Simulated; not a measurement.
BiF3: energy less free atoms and pressure against volume scale

Results calculated with an electronic-structure code, not measured. Periodic Kohn-Sham DFT of a crystal at fixed atoms, scaled to volume_scale times the given cell; pressure positive in compression, energy less spherical unpolarised free atoms, largest_vzz the field gradient of largest size among the nuclei.

The cell before it is scaled or strained (space group Fm-3m, No. 225):
```
CELL_PARAMETERS angstrom
0.00000 2.89270 2.89270
2.89270 0.00000 2.89270
2.89270 2.89270 0.00000
ATOMIC_POSITIONS crystal
Bi 0.00000 0.00000 0.00000
F 0.50000 0.50000 0.50000
F 0.25000 0.25000 0.25000
F 0.75000 0.75000 0.75000
```

Settings of every row: method all-electron LAPW; functional LDA; relativity scalar; k mesh 8x8x8; filling fermi-dirac; smearing width 0.01 eV; basis error target 0.5 meV/atom; nucleus gaussian.

Atom start moment: 0 on all atoms.

Limits: no spin-orbit coupling on heavy atoms.

```
row  volume scale  V (Å³/atom)  energy less free atoms (eV/atom)  pressure (GPa)
  1          0.94       11.376                           -5.1814          -3.474
  2          0.96       11.617                           -5.1739           -6.39
  3          0.98       11.861                                 ?               ?
  4          0.99       11.982                            -5.155         -10.137
  5             1       12.102                            -5.147         -11.238
  6          1.01       12.224                           -5.1381         -12.271
  7          1.02       12.345                           -5.1284         -13.242
  8          1.04       12.585                           -5.1071         -15.006
  9          1.06       12.829                           -5.0832         -16.557
```

Question: what energy less free atoms and pressure should row 3 give?

Worked fit of energy less free atoms. Take u = (V_r/V)^(2/3) − 1 with V_r = 12.163 Å³ an atom, which is twice the finite (Eulerian) strain; such expansions in the strain, on which the Birch-Murnaghan equation of state is built, carry the rest volume and the bulk modulus. The shown rows have u = 0.0456, 0.03109, 0.01005, 0.00336, -0.00333, -0.00985, -0.02248, -0.03492. Least squares give energy less free atoms = −5.14262 − 1.3345 × u + 10.596 × u² eV/atom; a straight line predicts inner rows, each left out in turn, worse (root mean square 0.0056 against 0.0001 eV/atom). The rows lie off it by 0.0000, 0.0000, 0.0000, 0.0000, 0.0000, 0.0000, 0.0002, -0.0001. The withheld row has u = 0.0169, so the fit gives −5.14262 − 1.3345 × (0.0169) + 10.596 × (0.0169)² = -5.1621 eV/atom.

The calculation gave -5.1622 eV/atom. The fit lies 0.0001 eV/atom (0.1 % of the column's range) above it, one unit of the last digit.

Worked fit of pressure. Take u = (V_r/V)^(2/3) − 1 with V_r = 12.163 Å³ an atom, which is twice the finite (Eulerian) strain; such expansions in the strain, on which the Birch-Murnaghan equation of state is built, carry the rest volume and the bulk modulus. The shown rows have u = 0.0456, 0.03109, 0.01005, 0.00336, -0.00333, -0.00985, -0.02248, -0.03492. Least squares give pressure = −11.7654 + 156.389 × u + 552.1 × u² GPa; a straight line predicts inner rows, each left out in turn, worse (root mean square 0.29 against 0.014 GPa). The rows lie off it by 0.012, -0.020, 0.001, -0.004, 0.009, 0.010, -0.004, -0.004 (root mean square 0.0098 GPa). The withheld row has u = 0.0169, so the fit gives −11.7654 + 156.389 × (0.0169) + 552.1 × (0.0169)² = -8.965 GPa.

The calculation gave -8.965 GPa. The fit meets it to the printed digit.

Run times: 9 timed runs behind this (inputs of 4 atoms) took 23 to 46 s of wall time each (median 27 s), on one thread of Arm Neoverse V1 or Arm Neoverse V2. Launch command: `dft run input.yaml --threads 1 --pin off --max-ram 4096MiB --backend cpu --events-out ev --progress --plain --runs-dir out`. The hosts were shared, so the times are rough. The program was a development build.
